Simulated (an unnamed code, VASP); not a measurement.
BaO2: VASP beside the unnamed code

```xyz
3
Lattice="-1.9190 1.9190 3.4491 1.9190 -1.9190 3.4491 1.9190 1.9190 -3.4491" Properties=species:S:1:pos:R:3 pbc="T T T"
Ba    0.0000    0.0000    0.0000
O     0.0000    0.0000    2.7018
O     0.0000    0.0000    4.1964
```

Alike in both runs: task single point; functional PBE; dispersion D3(BJ); k mesh 6 × 6 × 6; occupations gaussian, width 0.1 eV; no spin polarisation.

|  | VASP | unnamed code |
| --- | --- | --- |
| version | VASP 6.6.1 | unnamed code |
| potentials or method | VASP PAW PBE potentials, release 64 (Ba_sv, O) | scalar-relativistic, plane waves, PAW |
| plane-wave cutoff (eV) | 520 | 420 |
| valence electrons in the cell | 22 | 22 |

VASP gave:

- gap on the k mesh at the Fermi level (eV): 2.21
- least direct gap on the mesh (eV): 2.21
- pressure (GPa): 0.2
- largest component of the traceless stress (GPa): 0.41
- rms of the force components (eV/Å): 0.058

Task: What did the unnamed code give for the same quantities?

Result: gap on the k mesh at the Fermi level (eV): 2.31; least direct gap on the mesh (eV): 2.31; pressure (GPa): -1.7; largest component of the traceless stress (GPa): 0.03; rms of the force components (eV/Å): 0.039.

Atom by atom the forces differ by 0.097 eV/Å (rms over components).

Caveats: spin-orbit coupling is left out, which moves the levels of the heavy elements. A hybrid or GW would open this gap; PBE tends to underestimate it. A k mesh can miss the band edges.

Cost of the runs:

- unnamed code: 1.8 s of wall time on 1 thread of an Intel Xeon Platinum 8375C (Ice Lake), started by `dft run input.yaml --threads 1 --pin off --max-ram 2048MiB --backend cpu --events-out ev --progress --plain --runs-dir out`.

Each time is that of a single run on a host shared with other jobs, which can slow it. A run may also have computed things that aren't shown. The unnamed code was a development build. These times show the scale of the cost.
